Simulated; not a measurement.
## Ti3Si (Fm-3m), clamped-ion strain scan

These are results of an electronic-structure code, DFT PBE, scalar-relativistic, plane waves, PAW, not measurements. The runs took a 420 eV cutoff, a Γ-centred 14×14×14 mesh and Gaussian smearing (0.15 eV). Collinear spins, started from moments 0.2, 0.2, 0.9, 0.0 μB in atom order; the magnetic state may not be the lowest. Energies are free energies at this smearing, counted from the undisturbed cell; pressure is positive in compression.

The starting cell (relaxed at this level; with this scan's settings it stands at -0.1 GPa; it needn't be the usual structure):

```
Ti Si
1.0
     0.00000    3.14501    3.14501
     3.14501    0.00000    3.14501
     3.14501    3.14501    0.00000
Ti Si
3 1
Direct
  0.75000 0.75000 0.75000
  0.25000 0.25000 0.25000
  0.00000 0.00000 0.00000
  0.50000 0.50000 0.50000
```

The cell is strained by ε times the Voigt pattern (0, 0, 0, 1, 0, 0) (xx, yy, zz, yz, xz, xy; engineering shear) with fractional coordinates fixed. The cell is metallic on the mesh throughout.

Task: Over the sampled range (-0.0400 to 0.0300), is the undisturbed cell the lowest point?

Result: Yes, every other sampled point lies higher.

The scan:

```tsv
ε	ΔE (meV/atom)
-0.0400	5.7
-0.0200	1.4
0.0000	0.0
0.0100	0.4
0.0300	3.2
```

Cost: 5 runs of about 8.4 core-minutes in all, on Intel Xeon Platinum 8259CL (Skylake/Cascade Lake) (shared hosts).